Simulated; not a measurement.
Space group Pmmn:1 (No. 59). a = 4.237 Å, b = 5.444 Å, c = 4.798 Å, α = 90.00°, β = 90.00°, γ = 90.00°
```tsv
atom	site	symmetry	x	y	z
Cu	2b	mm2	0.5000	0.0000	0.2958
Cu	4e	m..	0.0000	0.2462	0.1538
Sn	2a	mm2	0.0000	0.0000	0.6541
```

Equation of state of this Cu3Sn structure (not necessarily the ground state), with shape and atoms relaxed at each volume where symmetry leaves them free. It has no gap at any of these volumes. Theory: DFT PBEsol, scalar-relativistic, plane waves, PAW.

Cutoff 420 eV; k points 8×8×8 on the computed 8-atom cell (Γ-centred); Gaussian smearing, width 0.10 eV; no spin polarisation.

| V (Å³/atom) | E − E(largest V) (meV/atom) | P (GPa) |
| --- | --- | --- |
| 13.005 | 5.07 | 9.15 |
| 13.420 | -11.85 | 4.12 |
| 13.835 | -17.09 | 0.00 |
| 14.250 | -12.62 | -3.43 |
| 14.665 | 0.00 | -6.26 |

Task: Fit a third-order Birch–Murnaghan equation to E(V).

Result: V0 = 13.84 Å³/atom, B0 = 125 GPa, B0' = 5.0.

Timing: 5 of the runs behind this (inputs of 8 atoms) took 49 s to 4.2 min of wall time each (median 3.4 min), on 2 to 4 threads of AMD EPYC 9B45 (Zen 5) or Arm Neoverse V2. The hosts were shared, and the program was a development build.
